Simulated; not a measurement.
**BaAlSi: one contact scaled**

An exercise on one series of results from a longer session: the logs are not shown, and one member is left open.

Method: DFT r²SCAN, with the methods named in each step.

### The structure to begin with

The structure is hexagonal, space group P-6m2 (No. 187). The conventional cell has a = 4.308 Å, b = 4.308 Å, c = 5.226 Å, α = 90.00°, β = 90.00°, γ = 120.00°. Around Ba (site symmetry -6m2) lie 6 Al at 3.61 Å and 6 Si at 3.61 Å. Al (site symmetry -6m2) is surrounded by 3 Si at 2.49 Å. Si (site symmetry -6m2) is surrounded by 3 Al at 2.49 Å.

Structure file:

```cif
data_structure
_symmetry_space_group_name_H-M 'P 1'
_symmetry_Int_Tables_number 1
_cell_length_a 4.3076
_cell_length_b 4.3076
_cell_length_c 5.2259
_cell_angle_alpha 90.000
_cell_angle_beta 90.000
_cell_angle_gamma 120.000
_cell_volume 83.98
loop_
_atom_site_label
_atom_site_type_symbol
_atom_site_fract_x
_atom_site_fract_y
_atom_site_fract_z
_atom_site_occupancy
Ba1 Ba 0.00000 0.00000 0.00000 1
Al1 Al 0.66667 0.33333 0.50000 1
Si1 Si 0.33333 0.66667 0.50000 1
```

Atoms are numbered in the order of the input: Ba1, Al2, Si3.

The first run:

File input.yaml:

```yaml
crystal:
  lattice:
    - [4.307614419, 0.0, 0.0]
    - [-2.1538072095, 3.7305035166, 0.0]
    - [0.0, 0.0, 5.22585497]
  atoms:
    - { symbol: Ba, position: [0.0, 0.0, 0.0] }
    - { symbol: Al, position: [0.6666666667, 0.3333333333, 0.5] }
    - { symbol: Si, position: [0.3333333333, 0.6666666667, 0.5] }
kpoints:
  mp_grid: { grid: [8, 8, 6] }
scf:
  occupations: { method: fermi_dirac, width: 0.05 }
hamiltonian:
  xc: r2scan
  pseudopotentials: { kind: all_electron, lapw: { basis_error: 0.001 } }
output:
  forces: true
  stress: true
  eigenvalues: true
  populations: true
```

Command:

```bash
> dft run input.yaml --threads 1 --pin off --max-ram 3072MiB --backend cpu --events-out ev --progress --plain --runs-dir out
```

Steps of the session up to this table: The bond as given, LAPW; Shortest bond scaled by 1, crystal datasets; Shortest bond scaled by 1.1, LAPW; Shortest bond scaled by 0.88, LAPW; Shortest bond scaled by 0.88, crystal datasets; Shortest bond scaled by 0.82, LAPW; Shortest bond scaled by 0.82, crystal datasets; Shortest bond scaled by 0.7, LAPW; Shortest bond scaled by 0.7, crystal datasets.

One of the session's tables, all rows but one given; the rest of the session is left out.

```
                         method  length (Å)  force along the bond (eV/Å)  pressure (GPa)  largest force (eV/Å)
                           LAPW       1.741                       18.836           17.45                18.880
                           LAPW       2.039                        6.838            4.98                 6.867
                           LAPW       2.189                        3.722            1.88                 3.740
                           LAPW       2.487                        0.000           -0.16                 0.000
                           LAPW       2.736                       -1.679            0.77                 1.702
                            PAW       1.741                       18.801           17.43                18.845
                            PAW       2.039                        6.847            5.00                 6.876
                            PAW       2.189                        3.727            1.89                 3.746
                            PAW       2.487                        0.000           -0.16                 0.000
                            PAW       2.736                            ?               ?                     ?
PAW (partial_waves polarizable)       1.741                       18.802           17.43                18.845
               crystal datasets       1.741                       18.836           17.45                18.880
               crystal datasets       2.039                        6.838            4.98                 6.867
               crystal datasets       2.189                        3.722            1.87                 3.741
               crystal datasets       2.487                        0.000           -0.17                 0.000
```

Estimate the missing values for PAW, 2.736.

As computed: force along the bond (eV/Å): -1.681; pressure (GPa): 0.78; largest force (eV/Å): 1.705. In the column «force along the bond (eV/Å)» it is the lowest.

To keep in mind: Warnings in the runs' records: gradients without spin orbit, crystal datasets made, printed levels off.

Cost: 15 timed runs behind this (inputs of 3 atoms) took 9 s to 2.2 min of wall time each (median 18 s), on one thread of Intel Xeon 6975P-C (Granite Rapids). The hosts were shared, and the program was a development build.
